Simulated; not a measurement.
**K2Sn2O3: levels and charges under dearer methods**

A database entry relaxed whole under r2SCAN at zero pressure (R-3m, No. 166):

```
K Sn O
1.0
     3.00582    1.73541    4.75382
    -3.00582    1.73541    4.75382
     0.00000   -3.47082    4.75382
K Sn O
2 2 3
Direct
  0.00000 0.00000 0.00000
  0.50000 0.50000 0.50000
  0.24162 0.24162 0.24162
  0.75838 0.75838 0.75838
  0.00000 0.00000 0.50000
  0.50000 0.00000 0.00000
  0.00000 0.50000 0.00000
```

Its volume is 21.26 Å³ an atom, -0.1 % against the entry's 21.28, a cell as deposited in COD (1981).

Single points on this cell with plane-wave PAW DFT (r2SCAN 500 eV, hybrids 420 eV; fermi-dirac occupations of width 0.020 eV; no moments): r2SCAN on a 6×6×6 Γ-centred mesh; r2SCAN with spin-orbit coupling on a 4×4×4 Γ-centred mesh; HSE06 on a 4×4×4 Γ-centred mesh; PBE0 on a 4×4×4 Γ-centred mesh.

Question: How do gap, pressure and charges move from level to level?

Answer: The runs give:

| level | gap (eV), or kind | pressure (GPa) | Bader charge of K (e) | Bader charge of Sn (e) | Bader charge of O (e) |
| --- | --- | --- | --- | --- | --- |
| r2SCAN | 1.35 | 0.0 | +0.82 | +1.25 | -1.38 |
| r2SCAN with spin-orbit coupling | 1.25 | 0.0 | +0.82 | +1.25 | -1.38 |
| HSE06 | 1.73 | 0.1 | +0.83 | +1.26 | -1.39 |
| PBE0 | 2.36 | 0.1 | +0.83 | +1.26 | -1.39 |

Under r2SCAN the gap is 1.35 eV, over mesh and band path. HSE06 moves it by +0.38 eV and PBE0 by +1.01 eV; PBE0 keeps its exact exchange at long range, which widens the gap over HSE06's by 0.63 eV on their common mesh. Spin-orbit coupling moves the r2SCAN gap by -0.10 eV, which the hybrid values lack.

Caveats: the relaxation kept the start's symmetry; HSE06 is read on its mesh and at the zone's corners, PBE0 on its mesh alone; hybrid pressures are good to a few tenths of a GPa; pressure is positive in compression.

Cost: 5 timed runs behind this (inputs of 7 atoms) took 51 s to 3.4 min of wall time each (median 84 s), on 2 threads of Arm Neoverse V2. Launch command: `dft run input.yaml --threads 2 --pin off --max-ram 5632MiB --backend cpu --events-out ev --progress --plain --runs-dir out`. The hosts were shared, so the times are rough. The program was a development build.
